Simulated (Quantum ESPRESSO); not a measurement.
The system is ScAs.

```
CELL_PARAMETERS angstrom
0.00000 2.73200 2.73200
2.73200 0.00000 2.73200
2.73200 2.73200 0.00000
ATOMIC_POSITIONS crystal
As 0.50000 0.50000 0.50000
Sc 0.00000 0.00000 0.00000
```

| Property | Result |
| --- | --- |
| Program | Quantum ESPRESSO 7.5 |
| Task | single point |
| Functional | PBE |
| Potentials or basis | SSSP 1.3 efficiency PBE |
| Cutoff | 816 eV |
| Density cutoff | 5987 eV |
| k mesh | 8 × 8 × 8 |
| Occupations | fermi-dirac, width 0.05 eV |
| Spin | no spin polarisation |

On this cell: pressure 1.2 GPa; largest force zero by symmetry; band gap on the k mesh none (metal or under the smearing width).

The same run follows on a disturbed copy (atoms moved at random, drawn with an rms of 0.05 Å):

```
As Sc
1.0
     0.00000    2.73200    2.73200
     2.73200    0.00000    2.73200
     2.73200    2.73200    0.00000
As Sc
1 1
Direct
  0.48742 0.50239 0.50138
  0.01640 0.99181 0.99242
```

Task: What does the disturbed cell give?

Result: The energy (extrapolated to zero smearing) moves by +12.3 meV/atom; pressure 1.5 GPa; largest force 0.536 eV/Å; band gap on the k mesh none (metal or under the smearing width).

Forces on the atoms (eV/Å):
```
As  -0.313  0.320  0.294
Sc   0.313 -0.320 -0.294
```

Stress tensor (GPa, compression positive):
```
 1.49  0.16  0.14
 0.16  1.51 -0.15
 0.14 -0.15  1.45
```

Cost: of two timed runs behind this (PBE single point; inputs of 2 atoms), the shorter took 14 s of wall time and the longer 1.7 min, on one thread of Intel Xeon 6975P-C (Granite Rapids). Launch command of the longer: `OMP_NUM_THREADS=1 pw.x -in pw.in > pw.out`. The hosts were shared with other jobs, which can slow a run.
